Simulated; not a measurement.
BiSb:

```
CELL_PARAMETERS angstrom
2.22630 1.28535 3.97515
-2.22630 1.28535 3.97515
0.00000 -2.57070 3.97515
ATOMIC_POSITIONS crystal
Bi 0.23197 0.23197 0.23197
Sb 0.76803 0.76803 0.76803
```

The cell comes from a database or a generator and needn't be the stable form of this composition.

| Property | Result |
| --- | --- |
| Program | unnamed code |
| Task | single point |
| Functional | PBE |
| Potentials or basis | all-electron LAPW, scalar-relativistic |
| Cutoff | 218 eV (chosen from the basis error) |
| Basis error allowed | 0.001 eV/atom |
| k mesh | 7 × 7 × 7 |
| Occupations | fermi-dirac, width 0.05 eV |
| Spin | no spin polarisation |

On this cell: pressure 0.8 GPa; largest force 0.130 eV/Å; band gap on the k mesh 0.29 eV, indirect (least direct gap 0.69 eV).

The same run follows on a disturbed copy (atoms moved at random, drawn with an rms of 0.05 Å):

```
Bi Sb
1.0
     2.22630    1.28535    3.97515
    -2.22630    1.28535    3.97515
     0.00000   -2.57070    3.97515
Bi Sb
1 1
Direct
  0.23141 0.23397 0.22225
  0.76987 0.76399 0.76334
```

What does the disturbed cell give?

The energy moves by +0.9 meV/atom; pressure 0.8 GPa; largest force 0.178 eV/Å; band gap on the k mesh 0.27 eV, indirect (least direct gap 0.69 eV).

Forces on the atoms (eV/Å):
```
Bi   0.057 -0.051  0.161
Sb  -0.057  0.051 -0.161
```

Stress tensor (GPa, compression positive):
```
 1.14 -0.13  0.27
-0.13  0.90 -0.25
 0.27 -0.25  0.48
```

Caveats: spin-orbit coupling is left out, which as a rule narrows the gap of such compounds by several tenths of an eV; an odd mesh through Γ misses points on the zone boundary, where band edges often lie.

Run times: of two timed runs behind this (PBE single point; inputs of 2 atoms), the shorter took 30 s of wall time and the longer 1.9 min, on one thread of Arm Neoverse V2. Launch command: `dft run input.yaml --threads 1 --pin off --max-ram 3072MiB --backend cpu --events-out ev --progress --plain --runs-dir out`. The hosts were shared, so the times are rough. The program was a development build.
